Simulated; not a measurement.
**Two states of Sr2MnO4**

```xyz
7
Lattice="-1.9134 1.9134 6.3138 1.9134 -1.9134 6.3138 1.9134 1.9134 -6.3138" Properties=species:S:1:pos:R:3 pbc="T T T"
Sr    0.0000    0.0000    4.4954
Sr    0.0000    0.0000    8.1322
Mn    0.0000    0.0000    0.0000
O     0.0000    1.9134    0.0000
O     1.9134    0.0000    0.0000
O     0.0000    0.0000    1.9825
O     0.0000    0.0000   10.6451
```

Single point with r2SCAN, with U = 6.84 eV and J = 0.98 eV on Mn d (all-electron-ortho-atomic projectors). Cutoff 500 eV, PAW datasets, 7×7×7 Γ-centred k mesh, fermi-dirac filling (width 0.056 eV).

State A: no moments (no spin polarisation). State B: Mn3 up (collinear spin).

Problem. Compare the two self-consistent states.

Solution. State B is lower by 577.3 meV an atom at zero smearing; in free energy at this smearing B lies -575.3 meV an atom from A.

```json
{"state": "A", "free energy (meV/atom)": "575.3", "largest moment in a small sphere (μB)": "0.00", "net moment (μB/cell)": "0.00", "gap on mesh (eV)": "metal", "pressure (GPa)": "-3.3", "largest force (eV/Å)": "0.01"}
{"state": "B", "free energy (meV/atom)": "0.0", "largest moment in a small sphere (μB)": "2.96", "net moment (μB/cell)": "3.02", "gap on mesh (eV)": "metal", "pressure (GPa)": "-1.4", "largest force (eV/Å)": "0.15"}
```

Origin: a database entry at a rescaled volume. Caveats: another magnetic order, which this cell may not hold, can open a gap; the k mesh is coarse if the cell is a metal; odd electron count without spin polarisation, so a magnetic state may lie lower.

Of two timed runs behind this (inputs of 7 atoms), the shorter took 2 min of wall time and the longer 13 min, on one thread (processor not recorded). The program was a development build.
